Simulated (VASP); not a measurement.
A run of VASP 6.6.1 is set up as follows.

File INCAR:

```
PREC     = Accurate       # precision mode
ENCUT    = 500            # plane-wave cutoff, eV
EDIFF    = 1E-6           # SCF threshold, eV
ISMEAR   = 0              # smearing method
SIGMA    = 0.02           # smearing width, eV
LREAL    = False          # projectors in reciprocal space
LASPH    = True           # aspherical terms in the spheres
NELM     = 100            # most SCF steps
ALGO     = Fast           # electronic algorithm
ISIF     = 2              # what is computed and relaxed
LWAVE    = False          # write WAVECAR
LCHARG   = False          # write CHGCAR
GGA      = PE             # functional
NBANDS   = 26             # bands
```

File KPOINTS:

```
Automatic mesh
0
Gamma
  3 3 2
```

File POSCAR:

```
TiSe
1.0
    4.1783570000      0.0000000000      0.0000000000
    0.0000000000      4.1783570000      0.0000000000
    0.0000000000      0.0000000000      5.9844230000
Se Ti
2 2
Direct
    0.0000000000      0.5000000000      0.7605560000
    0.5000000000      0.0000000000      0.2394440000
    0.0000000000      0.0000000000      0.0000000000
    0.5000000000      0.5000000000      0.0000000000
```

Potentials or basis: VASP PAW PBE potentials, release 64 (Se_GW, Ti_sv_GW).

Launch:

```sh
$ cat potpaw_PBE.64/Se_GW/POTCAR potpaw_PBE.64/Ti_sv_GW/POTCAR > POTCAR
$ mpirun -np 1 vasp_std > vasp.out
```

(1) Estimate the pressure.

(2) Predict the largest force.

(3) Estimate the band gap on the k mesh.

Answers

(1) -0.4 GPa.

(2) 0.157 eV/Å.

(3) none (metal or under the smearing width).

Caveat: the k mesh is coarse (spacing up to 0.52 Å⁻¹), so the values aren't converged; this functional lacks dispersion, which binds the layers, so the pressure and a relaxed spacing across them are unreliable.

The PBE single point behind this (4 atoms in its input) took 39 s of wall time on one MPI rank of Intel Xeon 6975P-C (Granite Rapids). The host was shared with other jobs, which can slow a run.
